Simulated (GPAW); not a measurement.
The system is SnS2.

```xyz
6
Lattice="3.6758 0.0000 0.0000 -1.8379 3.1834 0.0000 0.0000 0.0000 12.3389" Properties=species:S:1:pos:R:3 pbc="T T T"
Sn    1.8379    1.0611    1.5425
Sn    0.0000    2.1223    7.7120
S     0.0000    0.0000    6.2508
S     0.0000    0.0000    0.0813
S     0.0000    2.1223    3.0034
S     1.8379    1.0611    9.1728
```

Measurements of this composition are mostly on another form, of space group No. 164.

Base run:

| Property | Result |
| --- | --- |
| Program | GPAW 26.7.0 |
| Functional | PBEsol |
| Potentials or basis | PAW data sets generated in the run's folder for this functional |
| Cutoff | 600 eV |
| Basis | pw |
| k mesh | 6 × 6 × 2 |
| Occupations | fermi-dirac, width 0.05 eV |
| Spin | no spin polarisation |

Its results: band gap on the k mesh 1.34 eV, indirect (least direct gap 1.55 eV); pressure -0.8 GPa; largest force 0.013 eV/Å.

Problem. The run is repeated on the same cell with these changes: functional from PBEsol to LDA; potentials or basis from PAW data sets generated in the run's folder for this functional to the program's PAW data sets (release 1.2.1) made for this functional. What comes out?

Solution. Band gap on the k mesh 1.24 eV, indirect (least direct gap 1.44 eV); pressure -2.5 GPa; largest force 0.104 eV/Å.

Caveats: spin-orbit coupling is left out, which moves the levels of the heavy elements; this functional lacks dispersion, which binds the layers, so the pressure and a relaxed spacing across them are unreliable (some runs).

Wall time of the runs with 6 atoms in the input: PBEsol band structure, 4.1 min; LDA band structure, 4.4 min. They ran on one thread of AMD EPYC 7R43 (Zen 3). This isn't a like-for-like benchmark. The hosts were shared with other jobs.
